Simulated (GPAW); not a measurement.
MoW: Fermi surface with PBE

Crystal: MoW.

```xyz
2
Lattice="1.5248 -2.1572 0.0000 1.5248 2.1572 0.0000 0.0000 0.0000 4.3318" Properties=species:S:1:pos:R:3 pbc="T T T"
W     1.5248    0.0000    2.1659
Mo    0.0000    0.0000    0.0000
```

The cell comes from a database or a generator and needn't be the stable form of this composition.

| Quantity | Value |
| --- | --- |
| Program | GPAW 26.7.0 |
| Task | Fermi surface |
| Functional | PBE |
| Potentials or basis | GPAW PAW data sets (gpaw-data 1.2.1) |
| Cutoff | 510 eV |
| Basis | pw |
| k mesh | 10 × 10 × 6 |
| Occupations | fermi-dirac, width 0.05 eV |
| Spin | no spin polarisation |
| Maxiter | 150 |
| Fermi k mesh | 16 × 16 × 10 |

```json
{
 "Pressure": "39.9 GPa",
 "Band gap on the k mesh": "none (metal or under the smearing width)"
}
```

Stress tensor (GPa, compression positive):
```
40.38  0.00  0.00
 0.00 40.29  0.00
 0.00  0.00 38.91
```

Levels at points of the mesh, in eV from the Fermi level:
| k point | band 10 | band 11 | band 12 | band 13 | band 14 | band 15 | band 16 | band 17 | band 18 | band 19 |
| --- | --- | --- | --- | --- | --- | --- | --- | --- | --- | --- |
| (0.00, 0.00, 0.00) | -6.27 | -4.02 | -1.59 | -1.59 | -1.51 | 1.45 | 1.72 | 1.87 | 2.43 | 3.24 |
| (0.00, 0.00, 0.50) | -5.69 | -2.97 | -2.95 | -2.03 | -1.92 | 1.03 | 1.08 | 1.79 | 1.83 | 1.83 |
| (0.50, 0.00, 0.00) | -4.54 | -3.58 | -3.53 | -2.19 | -2.02 | 1.27 | 2.08 | 2.68 | 3.60 | 6.71 |
| (0.50, 0.00, 0.50) | -6.18 | -4.08 | -4.00 | 1.32 | 1.69 | 1.77 | 2.16 | 2.91 | 3.37 | 5.71 |
| (0.50, 0.50, 0.00) | -6.50 | -6.33 | -3.99 | 1.51 | 2.01 | 2.91 | 4.71 | 5.08 | 5.12 | 6.70 |
| (0.50, 0.50, 0.50) | -5.10 | -4.03 | -4.00 | -1.08 | -0.70 | 0.10 | 0.28 | 4.83 | 6.53 | 7.80 |

Run time: 2.1 min on 1 thread of Arm Neoverse V1 (shared host), peak memory 0.43 GiB.

Caveat: the cutoff is short for stress and forces, so pressures can be off by a GPa or more. Spin-orbit coupling is left out, which matters for the levels of W.
